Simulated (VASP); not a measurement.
Here is a VASP 6.6.1 calculation.

The input INCAR:

```
  PREC = Accurate
  ENCUT = 520
  EDIFF = 1E-6
  ISMEAR = -1
  SIGMA = 0.05
  LREAL = Auto
  LASPH = True
  NELM = 100
  ALGO = Fast
  ISIF = 2
  LWAVE = False
  LCHARG = True
  GGA = PE
  LELF = True
  LVHAR = True
  NBANDS = 47
```

File KPOINTS:

```
regular mesh
0
Gamma
  12 12 2
```

File POSCAR:

```
Al5C3N
1.0
    3.2810000000      0.0000000000      0.0000000000
   -1.6405000000      2.8414293498      0.0000000000
    0.0000000000      0.0000000000     21.6700000000
Al C N
10 6 2
Direct
    0.0000000000      0.0000000000      0.1590688385
    0.0000000000      0.0000000000      0.6590688385
    0.3333333333      0.6666666667      0.2625659121
    0.6666666667      0.3333333333      0.7625659121
    0.3333333333      0.6666666667      0.0446088977
    0.6666666667      0.3333333333      0.5446088977
    0.0000000000      0.0000000000      0.3475849575
    0.0000000000      0.0000000000      0.8475849575
    0.3333333333      0.6666666667      0.4528355736
    0.6666666667      0.3333333333      0.9528355736
    0.0000000000      0.0000000000      0.0019886936
    0.0000000000      0.0000000000      0.5019886936
    0.0000000000      0.0000000000      0.2488912046
    0.0000000000      0.0000000000      0.7488912046
    0.3333333333      0.6666666667      0.3657304846
    0.6666666667      0.3333333333      0.8657304846
    0.3333333333      0.6666666667      0.1297254379
    0.6666666667      0.3333333333      0.6297254379
```

Potentials or basis: VASP PAW PBE potentials, release 64 (Al, C, N).

The run is started by

```sh
$ cat potpaw_PBE.64/Al/POTCAR potpaw_PBE.64/C/POTCAR potpaw_PBE.64/N/POTCAR > POTCAR
$ mpirun -np 1 vasp_std > vasp.out
```

(1) Predict the band gap on the k mesh.

(2) Predict the pressure.

## Answers

(1) 0.80 eV, indirect (least direct gap 1.56 eV).

(2) 4.1 GPa.

Run time: the PBE single point behind this (18 atoms in its input) took 3.5 min of wall time on one MPI rank of Intel Xeon 6975P-C (Granite Rapids). The host was shared with other jobs.
